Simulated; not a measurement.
Crystal: CrSBr.

```
Br Cr S
1.0
     3.54046    0.00000    0.00000
     0.00000    4.75547    0.00000
     0.00000    0.00000    8.39404
Br Cr S
2 2 2
Direct
  0.50000 0.50000 0.33404
  0.00000 0.00000 0.66596
  0.00000 0.50000 0.12126
  0.50000 0.00000 0.87874
  0.00000 0.00000 0.07050
  0.50000 0.50000 0.92950
```

The cell is a database's computed one.

Program: an electronic-structure code. Alike in all runs: task band structure; potentials or basis all-electron LAPW, scalar-relativistic; spin collinear, ferromagnetic start; cell as given; k mesh 8 × 6 × 3; cutoff (eV) 258; smearing fermi-dirac 0.05 eV; basis error allowed 0.002 eV/atom.

Q: Order these runs on this cell by their pressure, lowest first.
A. level r2SCAN
B. level PBEsol
C. level LDA

A: C (-5.3 GPa), B (-2.9 GPa), A (-0.1 GPa).

Caveats: only a ferromagnetic start was run, and an antiferromagnetic order may lie lower in energy.

Wall times with 6 atoms in the input: LDA band structure, 61 s; PBEsol band structure, 82 s; r2SCAN band structure, 90 s. They ran on 4 threads of AMD EPYC 7R13 (Zen 3). The times give a sense of scale, and aren't a controlled comparison. The hosts were shared, and the program was a development build.
